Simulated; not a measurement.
Here is a calculation.

Contents of input.yaml:

```yaml
crystal:
  lattice:
    - [-3.2652766479, 3.2652766479, 2.0010586799]
    - [3.2652766479, -3.2652766479, 2.0010586799]
    - [3.2652766479, 3.2652766479, -2.0010586799]
  atoms:
    - { symbol: Au, position: [0.601544965, 0.204611735, 0.8061567] }
    - { symbol: Au, position: [0.795388265, 0.601544965, 0.39693323] }
    - { symbol: Au, position: [0.204611735, 0.398455035, 0.60306677] }
    - { symbol: Au, position: [0.398455035, 0.795388265, 0.1938433] }
    - { symbol: Mn, position: [0.0, 0.0, 0.0], spin: 4.0 }
hamiltonian:
  xc: pbe
  pseudopotentials: { kind: paw }
magnetization:
  spin_polarized: true
kpoints:
  mp_grid: { grid: [8, 8, 8] }
scf:
  occupations: { method: gaussian, width: 0.014 }
output:
  forces: true
  stress: true
  eigenvalues: true
```

Potentials or basis: built-in PAW.

Run with:

```bash
$ dft run input.yaml --threads 2 --pin off --max-ram 5632MiB --backend cpu --events-out ev --progress --plain --runs-dir out
```

(1) Estimate the net moment.

(2) Estimate the pressure.

(3) What does it give for the site moments?

(4) Predict the band gap on the k mesh.

Answers

(1) 4.18 μB per cell.

(2) 2.0 GPa.

(3) Au +0.03; Mn +4.03 μB.

(4) none (metal or under the smearing width).

The PBE single point behind this (5 atoms in its input) took 21 s on 2 threads of Intel Xeon 6975P-C (Granite Rapids), with a peak memory of 0.8 GiB. The host was shared, so the time is rough. The program was a development build.
